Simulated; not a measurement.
MgCdTe2, space group R3m, a comparison of functionals at one structure

With the program, Python API.

At the Python prompt:
```pycon
>>> import dft as az
>>> import pandas as pd
>>> crystal = (
...     az.Lattice.of([2.30559467, 1.3311357, 7.50660543], [-2.30559467, 1.3311357, 7.50660543], [0.0, -2.6622714, 7.50660543])
...     .atom("Mg", [0.50081953, 0.50081953, 0.50081953])
...     .atom("Cd", [0.99949419, 0.99949419, 0.99949419])
...     .atom("Te", [0.87339102, 0.87339102, 0.87339102])
...     .atom("Te", [0.37629626, 0.37629626, 0.37629626])
... )
>>> model = (
...     crystal.calculation()
...     .pseudopotentials("paw")
...     .kpoints(mesh=(6, 6, 6))
...     .occupations(az.OccupationsMethod.FIXED)
...     .stress()
... )
>>> rows = []
>>> for value in ["lda", "blyp", "pbesol"]:
...     r = model.functional(value).run(threads=1, backend="cpu").report
...     rows.append((value, r["free_energy_ev"] / len(r["lattice"]["sites"]), r["n_iterations"], sum(r["stress_gpa"][i][i] for i in range(3)) / 3, r["n_kpoints"]))
...
DeckWarning: basis.ecutwfc = 420 eV, auto-derived from the records' recommended cutoffs: set by Mg (normal level)
>>> table = pd.DataFrame(rows, columns=["functional", "F/atom (eV)", "iterations", "P (GPa)", "k-points"])
>>> table.round(5)
  functional  F/atom (eV)  iterations  P (GPa)  k-points
0        lda  -5919.05756           7 -2.20039        32
1       blyp  -6048.60541           7  2.61246        32
2     pbesol  -5975.38388           7 -0.87603        32
```

From lowest to highest: LDA (-2.2 GPa), PBEsol (-0.9 GPa) and BLYP (2.6 GPa). At a fixed cell a lower pressure usually means a smaller equilibrium volume, so LDA prefers the smallest cell and BLYP the largest. Gaps by band count in the reports: LDA 1.07 eV, BLYP 1.26 eV and PBEsol 1.20 eV (Kohn-Sham values on this mesh, as a rule under measured gaps).

Notes:
- Pressure is positive in compression.
- This cell is a computed structure, which may not be the phase found in nature.
- Warnings are shown shortened and without file and line.
- Total energies of different functionals can't be compared; pressures, moments and gaps at this one structure can.
- Timing: 33 s on 1 thread of Arm Neoverse V2, with other jobs on the host, peak memory 0.54 GiB.
